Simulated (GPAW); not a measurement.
The system is TiSi.

```
Ti Si
1.0
     3.79895    0.00000    0.00000
     0.00000    1.80670    2.13948
     0.00000   -1.80670    2.13948
Ti Si
1 1
Direct
  0.00000 0.04484 0.04484
  0.50000 0.55666 0.55666
```

The cell comes from a database or a generator and needn't be the stable form of this composition.

```yaml
Program: GPAW 26.7.0
Task: single point
Functional: PBE
Potentials_or_basis: GPAW PAW data sets (gpaw-data 1.2.1)
Cutoff: 600 eV
Basis: pw
k_mesh: 7 × 10 × 10
Occupations: fermi-dirac, width 0.05 eV
Spin: no spin polarisation
```

On this cell: pressure -0.1 GPa; largest force 0.045 eV/Å; band gap on the k mesh none (metal or under the smearing width).

The same run follows on a disturbed copy (atoms moved at random, drawn with an rms of 0.05 Å):

```
Ti Si
1.0
     3.79895    0.00000    0.00000
     0.00000    1.80670    2.13948
     0.00000   -1.80670    2.13948
Ti Si
1 1
Cartesian
  0.0070 -0.0256 0.2241
  1.9107 -0.0177 2.3994
```

**Question.** What does the disturbed cell give?

**Answer.** The energy (extrapolated to zero smearing) moves by -0.2 meV/atom; pressure -0.1 GPa; largest force 0.070 eV/Å; band gap on the k mesh none (metal or under the smearing width).

Forces on the atoms (eV/Å):
```
Ti   0.036  0.051  0.032
Si  -0.036 -0.051 -0.032
```

Stress tensor (GPa, compression positive):
```
 0.62  0.01  0.01
 0.01  0.34  0.00
 0.01  0.00 -1.18
```

Timing: of two timed runs behind this (PBE single point; inputs of 2 atoms), the shorter took 28 s of wall time and the longer 74 s, on one thread of Arm Neoverse V2. The hosts were shared, so the times are rough.
